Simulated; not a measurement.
## Sr, fcc: geometry optimisation

The calculation used DFT, PBEsol, plane waves (420 eV) with PAW, scalar-relativistic. (PAW data from PBE, frozen cores regenerated.)

k-point mesh 9×9×9, Fermi-Dirac smearing 0.1 eV, no spin polarisation. Cell and atoms relax.

Starting structure:

```yaml
crystal:
  lattice:
    - [0.0, 3.04235, 3.04235]
    - [3.04235, 0.0, 3.04235]
    - [3.04235, 3.04235, 0.0]
  atoms:
    - { symbol: Sr, position: [0.0, 0.0, 0.0] }
hamiltonian:
  xc: pbesol
  pseudopotentials:
    kind: paw
    paw:
      Sr: "pseudopotentials/Sr.paw"
basis:
  ecutwfc: 420
  fft_grid_basis: typed
kpoints:
  mp_grid: { grid: [9, 9, 9], shift: [0, 0, 0] }
magnetization:
  spin_polarized: false
scf:
  occupations: { method: fermi_dirac, width: 0.1 }
relax:
  max_steps: 60
  f_tol: 0.01
  cell: {}
```

Problem. What cell does the relaxation end in?

Solution. Fm-3m with a = 5.934 Å; 52.23 Å³ per atom against 56.32 at the start (-7.3 %).

Problem. How much energy does the relaxation gain?

Solution. 11.2 meV per atom.

Path of the relaxation (the plane waves are chosen anew near the end, which can shift the energy a little):

```csv
step,E − E(final) (meV/atom),V (Å³/atom),P (GPa),max force (eV/Å)
0,11.21,56.319,-0.83,0.000
1,5.41,55.021,-0.60,0.000
2,0.00,51.966,0.06,0.000
3,-0.05,52.230,0.00,0.000
4,0.00,52.230,0.00,0.000
```

Time and hardware: the PBEsol relaxation behind this took 7.2 s of wall time on one thread (processor not recorded). The program was a development build.
